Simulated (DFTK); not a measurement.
The system is SrNbO3.

```
Nb Sr O
1.0
     4.06969    0.00000    0.00000
     0.00000    4.06969    0.00000
     0.00000    0.00000    4.06969
Nb Sr O
1 1 3
Direct
  0.00000 0.00000 0.00000
  0.50000 0.50000 0.50000
  0.50000 0.00000 0.00000
  0.00000 0.00000 0.50000
  0.00000 0.50000 0.00000
```

The cell comes from a database or a generator and needn't be the stable form of this composition.

- Program: DFTK 0.8.2
- Task: single point
- Functional: PBEsol
- Potentials or basis: dojo.nc.sr.pbesol.v0_4_1.standard.upf (PBEsol)
- Cutoff: 1143 eV
- k mesh: 7 × 7 × 7
- Occupations: fermi-dirac, width 0.05 eV
- Spin: no spin polarisation

On this cell: pressure -7.0 GPa; largest force zero by symmetry; band gap on the k mesh none (metal or under the smearing width).

The same run follows on a disturbed copy (atoms moved at random, drawn with an rms of 0.05 Å):

```xyz
5
Lattice="4.0697 0.0000 0.0000 0.0000 4.0697 0.0000 0.0000 0.0000 4.0697" Properties=species:S:1:pos:R:3 pbc="T T T"
Nb    0.0035   -0.0381    0.0264
Sr    2.0381    2.0963    2.0152
O     2.0736   -0.0612    0.0183
O    -0.0234   -0.0088    2.0484
O    -0.0665    2.0376   -0.0461
```

Question: What changes?

Answer: The energy (extrapolated to zero smearing) moves by +15.1 meV/atom; pressure -6.6 GPa; largest force 0.891 eV/Å; band gap on the k mesh none (metal or under the smearing width).

Forces in eV/Å, atoms in the order of the input:
```
Nb  -0.034  0.633 -0.540
Sr   0.095 -0.112  0.120
O   -0.872  0.163  0.083
O    0.301 -0.100 -0.062
O    0.511 -0.584  0.398
```

Stress tensor (GPa, compression positive):
```
-6.56 -0.07 -0.02
-0.07 -6.41 -0.06
-0.02 -0.06 -6.76
```

Caveats: an odd number of electrons without spin polarisation forces a metal; a magnetic or distorted state may lie lower.

Of two timed runs behind this (PBEsol single point; inputs of 5 atoms), the shorter took 9 min of wall time and the longer 49 min, on one thread of AMD EPYC 7R43 (Zen 3) or Intel Xeon at 2.5 GHz (Skylake/Cascade Lake). Launch command: `julia --threads=1 run.jl`. The hosts were shared with other jobs.
